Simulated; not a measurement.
## Structure relaxation of CoBiO3

Level of theory: DFT PBE, scalar-relativistic, plane waves, PAW.

The start is a database structure of CoBiO3, space group P4mm (No. 99).

The final relaxation ran on this input, with the default PAW datasets:

```yaml
crystal:
  lattice:
    - [3.7217469826, 0.0, 0.0]
    - [0.0, 3.7217469826, 0.0]
    - [0.0, 0.0, 4.2661077667]
  atoms:
    - { symbol: Co, position: [0.5, 0.5, 0.6118173843] }
    - { symbol: Bi, position: [0.0, 0.0, 0.0400872699] }
    - { symbol: O, position: [0.5, 0.0, 0.6992719124] }
    - { symbol: O, position: [0.5, 0.5, 0.1780554611] }
    - { symbol: O, position: [0.0, 0.5, 0.6992719124] }
basis:
  ecutwfc: 420
kpoints:
  mp_grid: { grid: [10, 10, 10] }
hamiltonian:
  xc: pbe
scf:
  occupations: { method: gaussian, width: 0.1 }
output:
  forces: true
  stress: true
  eigenvalues: true
relax:
  adjacent_minimum: "off"
  f_tol: 0.01
  max_steps: 80
  cell: { stress_tol: 0.05 }
```

Launched as:

```bash
dft run input.yaml --threads 1 --pin off --max-ram 2560MiB --backend cpu --events-out ev --progress --plain --runs-dir out
```

The run took 110 s on 1 thread of Arm Neoverse V2 (shared host), peak memory 0.45 GiB.

End of the output:

```
SCF converged after 6 iterations
Free energy (F): -19222.436034 eV
Harris-Foulkes:  -19222.436034 eV  (|F-HF|=1.82e-11)
Internal energy: -19222.427837 eV  (E = F + TS)
E sigma→0 (E₀):  -19222.431935 eV
Entropy (-TS):   -0.008196 eV (-1.639 meV/atom)
Fermi energy:    12.325470 eV
--- Per-component energies (eV) ---
  E_band       = -367.687137
  E_kinetic    = 1273.441551
  E_local      = -5964.228330  (includes V_loc(G=0)·N_el)
  E_nonlocal   = 1164.309820
  E_hartree    = 2332.772363
  E_xc         = -530.834014
  E_vxc        = -630.646543  (∫ρ·V_xc dr)
  E_paw        = -12649.265419  (= ΣΔE_a)
  E_vpaw       = -876.114928  (= ΣTr[D̂ρ^β])
  E_aug_tail   = 0.006634  (compensation charges beyond the density's cutoff)
  E_ewald      = -4848.630442
  E_smearing   = -0.008196  (= −TS)
  E_closure    = 0.000000  (closes the sum)
  Σ components = -19222.436034   (vs F -19222.436034, Δ=0.00e0)
--- Forces (eV/Å), atoms counted from 1 ---
  atom   1  Co     0.00000000     0.00000000     0.00396319
  atom   2  Bi     0.00000000     0.00000000    -0.00382417
  atom   3  O      0.00000000     0.00000000     0.00136140
  atom   4  O      0.00000000     0.00000000    -0.00286297
  atom   5  O      0.00000000     0.00000000     0.00136140
  max |Σ_I F_I| component: 1.14e-6 eV/Å
--- Stress (GPa, compression-positive) ---
        0.025705       0.000000       0.000000
        0.000000       0.025705       0.000000
        0.000000       0.000000       0.031300
  P = ⅓ Tr σ = 0.0276 GPa (0.276 kbar)
--- Relaxed structure (4 steps of the walk, 4 accepted, 1 SCFs on fresh bases) ---
  F+E_penalty+E_count = -19222.43603356 eV   max|allowed force component| = 3.963e-3 eV/Å   (the final SCF, on the basis selected at the relaxed cell)
  cell:  # Å, volume = 59.2504 Å³
    - [3.720445, 0.0, 0.000000]
    - [0.0, 3.720445, 0.0]
    - [0.000000, 0.0, 4.280566]
  atoms:
    - { symbol: Co, position: [0.5, 0.5, 0.611068] }
    - { symbol: Bi, position: [0.000000, 0.0, 0.039975] }
    - { symbol: O, position: [0.5, 0.0, 0.698970] }
    - { symbol: O, position: [0.5, 0.5, 0.179522] }
    - { symbol: O, position: [0.000000, 0.5, 0.698970] }
```

Total energies depend on the potentials used, so only differences within one code and one set of settings carry meaning.

The result has space group P4mm (No. 99). Co is coordinated by 5 O at 1.85–1.90 Å and 1 O at 2.43 Å; around Bi lie 4 O at 2.36 Å and 4 O at 2.70 Å (next Co at 3.21 Å); around O on Wyckoff site c (2 atoms of the primitive cell) lie 2 Co at 1.90 Å; O on Wyckoff site b (1 atom of the primitive cell) has 1 Co at 1.85 Å.

Against the elements it lies at -0.96 eV/atom. Energies over the elements count from the elements' standard structures at the same level (O₂ as a molecule), with no empirical corrections.

The k mesh leaves about 4 meV/atom of noise in metals. Spin–orbit coupling is left out.

Symmetry constrained the relaxation, so the result can be a saddle point.